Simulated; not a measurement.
The system is EuSi2Pd2.

```
CELL_PARAMETERS angstrom
-2.11839 2.11839 4.97638
2.11839 -2.11839 4.97638
2.11839 2.11839 -4.97638
ATOMIC_POSITIONS crystal
Eu 0.00000 0.00000 0.00000
Pd 0.75000 0.25000 0.50000
Pd 0.25000 0.75000 0.50000
Si 0.37845 0.37845 0.00000
Si 0.62155 0.62155 0.00000
```

The cell is a database's computed one.

Base run:

| Item | Value |
| --- | --- |
| Program | unnamed code |
| Functional | PBE |
| Potentials or basis | built-in PAW |
| Cutoff | 420 eV (not typed: the program's choice for these potentials) |
| k mesh | 9 × 9 × 9 |
| Occupations | fermi-dirac, width 0.05 eV |
| Spin | collinear spin, ferromagnetic start |
| Starting moments | [7.0, 0.0, 0.0, 0.0, 0.0] μB |

Its results: band gap on the k mesh none (metal or under the smearing width); pressure 1.1 GPa; largest force 0.153 eV/Å.

Q: The run is repeated on the same cell with these changes: spin from collinear spin, ferromagnetic start to no spin polarisation. What comes out?

A: Band gap on the k mesh none (metal or under the smearing width); pressure -1.8 GPa; largest force 0.361 eV/Å.

Caveats: without U or exact exchange the f levels are misplaced, which can close gaps and shift moments and volumes; spin-orbit coupling is left out, which moves the levels of the heavy elements (some runs).

Of two timed runs behind this (PBE single point; inputs of 5 atoms), the shorter took 28 s of wall time and the longer 2.2 min, on 2 threads of Arm Neoverse V2. Launch command: `dft run input.yaml --threads 2 --pin off --max-ram 5632MiB --backend cpu --events-out ev --progress --plain --runs-dir out`. The hosts were shared, so the times are rough. The program was a development build.
